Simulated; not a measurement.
KNi2S2:

```
Ni K S
1.0
    -1.89550    1.89550    6.41450
     1.89550   -1.89550    6.41450
     1.89550    1.89550   -6.41450
Ni K S
2 1 2
Direct
  0.25000 0.75000 0.50000
  0.75000 0.25000 0.50000
  0.00000 0.00000 0.00000
  0.64000 0.64000 0.00000
  0.36000 0.36000 0.00000
```

```yaml
Program: an electronic-structure code
Task: relaxation of cell and atoms
Functional: BLYP
Potentials_or_basis: built-in PAW
Cutoff: "420 eV (not typed: the program's choice for these potentials)"
k_mesh: 10 × 10 × 10
Occupations: fermi-dirac, width 0.05 eV
Spin: collinear spin, ferromagnetic start
Starting_moments: "[1.0, 1.0, 0.0, 0.0, 0.0] μB"
```

At the start: volume 18.44 Å³/atom.

Task: Where does the relaxation end?

Result: It ends after 8 steps and the volume is 20.01 Å³/atom (+8.5 %); space group I4/mmm (No. 139, to 0.05 Å); moment 1.51 μB per cell.

Step by step:
| step | energy change (eV) | largest force (eV/Å) | volume (Å³) |
| --- | --- | --- | --- |
| 1 | 0.0000 | 0.8518 | 92.19 |
| 2 | -0.1459 | 0.2298 | 98.84 |
| 3 | -0.1562 | 0.1307 | 99.61 |
| 4 | -0.1770 | 0.0610 | 101.00 |
| 5 | -0.1815 | 0.1054 | 100.77 |
| 6 | -0.1824 | 0.0912 | 100.29 |
| 7 | -0.1837 | 0.0024 | 100.03 |
| 8 | -0.1851 | 0.0025 | 100.03 |

Final structure:
```xyz
5
Lattice="-1.9684 1.9684 6.4538 1.9684 -1.9684 6.4538 1.9684 1.9684 -6.4538" Properties=species:S:1:pos:R:3 pbc="T T T"
Ni    1.9684    0.0000    3.2269
Ni    0.0000    1.9684    3.2269
K     0.0000    0.0000    0.0000
S     0.0000    0.0000    8.4728
S     0.0000    0.0000    4.4348
```

Caveat: the plane-wave basis is chosen anew once the cell has moved, so the energies of steps on either side of that aren't comparable; the PAW data sets come from PBE, with cores solved anew for the run's functional, which leaves a small shift of forces and pressure.

Timing: the BLYP cell relaxation behind this (5 atoms in its input) took 89 s on 2 threads of Intel Xeon 6975P-C (Granite Rapids), with a peak memory of 0.79 GiB. Command: `dft run input.yaml --threads 2 --pin off --max-ram 5632MiB --backend cpu --events-out ev --progress --plain --runs-dir out`. The host was shared, so the time is rough. The program was a development build.
